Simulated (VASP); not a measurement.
The system is BeCo.

```
Be Co
1.0
     2.60600    2.60600    0.00000
     2.60600    0.00000    2.60600
     2.60600    0.00000   -2.60600
Be Co
2 2
Direct
  0.00000 0.00000 0.00000
  0.00000 0.50000 0.50000
  0.50000 0.25000 0.75000
  0.50000 0.75000 0.25000
```

Base run:

- Program: VASP 6.6.1
- Functional: PBE
- Potentials or basis: VASP PAW PBE potentials, release 64 (Be, Co)
- Cutoff: 520 eV
- k mesh: 11 × 11 × 11
- Occupations: fermi-dirac, width 0.05 eV
- Spin: no spin polarisation

Its results: band gap on the k mesh none (metal or under the smearing width); pressure -2.5 GPa.

Problem. The run is repeated on the same cell with these changes: spin from no spin polarisation to collinear spin, typed start; further incar settings from ALGO = Fast; EDIFF = 1e-06; NBANDS = 19 to ALGO = Normal; EDIFF = 1e-06; NBANDS = 23. What comes out?

Solution. Band gap on the k mesh none (metal or under the smearing width); pressure -3.0 GPa; net moment 0.72 μB per cell; site moments Be -0.02; Co +0.39 μB.

Timing: of two timed runs behind this (PBE single point; inputs of 4 atoms), the shorter took 39 s of wall time and the longer 86 s, on one MPI rank of AMD EPYC 7R13 (Zen 3). Launch command: `mpirun -np 1 vasp_std > vasp.out`. The hosts were shared with other jobs.
